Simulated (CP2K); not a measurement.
KI under changes of volume

One of the cells (44.091 Å³/atom); the others are scaled copies at fixed shape and fractional positions:

```xyz
2
Lattice="4.9961 0.0000 0.0000 2.4980 4.3267 0.0000 2.4980 1.4422 4.0793" Properties=species:S:1:pos:R:3 pbc="T T T"
I     4.9961    2.8845    2.0396
K     0.0000    0.0000    0.0000
```

```yaml
Program: CP2K 2026.2
Functional: LDA
Potentials_or_basis: GTH_POTENTIALS I GTH-PADE-q7, K GTH-PADE-q9; TZVP-MOLOPT-PBE-GTH basis
Density_cutoff: 6123 eV
k_mesh: 7 × 7 × 7
Occupations: fermi-dirac, width 0.05 eV
Spin: no spin polarisation
```

```tsv
volume (Å³/atom)	energy over the lowest point (meV/atom)	pressure (GPa)	gap on the mesh (eV)
41.445	0.00	-0.7	3.80
42.327	4.77	-1.0	3.75
43.209	10.83	-1.2	3.70
44.091	18.00	-1.4	3.65
44.973	26.14	-1.6	3.60
45.854	?	?	?
46.736	44.84	-1.8	3.52
```

Problem. What does the run at 45.854 Å³/atom give?

Solution. Energy over the lowest point 35.12 meV/atom; pressure -1.7 GPa; gap on the mesh 3.56 eV.

Worked out: A Birch-Murnaghan fit of order 3 (a polynomial in V^(-2/3)) to the other rows has no minimum within the range. It gives 35.12 meV/atom at 45.854 Å³/atom, against the run's 35.12, and -dE/dV = -1.7 GPa, against -1.7. A straight line through the other rows of the gap, of slope -2.36 eV per unit of ln V (its deformation potential), gives 3.56 eV, against the run's 3.56.

Energies are extrapolated to zero smearing.

Caveats: spin-orbit coupling is left out, which moves the levels of the heavy elements; the basis of atomic orbitals isn't converged, which shifts pressures, moduli and gaps; an odd mesh through Γ misses points on the zone boundary, where band edges often lie (some runs).

Cost: 7 timed runs behind this (LDA single point; inputs of 2 atoms) took 13 to 20 s of wall time each (median 18 s), on 2 threads of Arm Neoverse V1. Launch command: `OMP_NUM_THREADS=2 cp2k.psmp -i ki_eos.inp -o ki_eos.out`. The hosts were shared with other jobs.
